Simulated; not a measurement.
The system is LiBr.

```xyz
2
Lattice="0.0000 2.7506 2.7506 2.7506 0.0000 2.7506 2.7506 2.7506 0.0000" Properties=species:S:1:pos:R:3 pbc="T T T"
Br    2.7506    2.7506    2.7506
Li    0.0000    0.0000    0.0000
```

Base run:

- Program: an electronic-structure code
- Functional: LDA
- Potentials or basis: all-electron LAPW, scalar-relativistic
- Cutoff: 142 eV (chosen from the basis error)
- Basis error allowed: 0.001 eV/atom
- k mesh: 8 × 8 × 8
- Occupations: fermi-dirac, width 0.05 eV
- Spin: no spin polarisation

Its results: band gap on the k mesh 4.64 eV, direct; pressure -2.8 GPa.

Task: The run is repeated on the same cell with these changes: functional from LDA to PBEsol. What comes out?

Result: Band gap on the k mesh 4.76 eV, direct; pressure -1.3 GPa.

PBEsol binds less tightly than LDA, so the same cell stands under more pressure.

Wall time of the runs with 2 atoms in the input: LDA band structure, 6.3 s; PBEsol band structure, 6.7 s. They ran on one thread of Arm Neoverse V1. The times give a sense of scale, and aren't a controlled comparison. The hosts were shared, and the program was a development build.
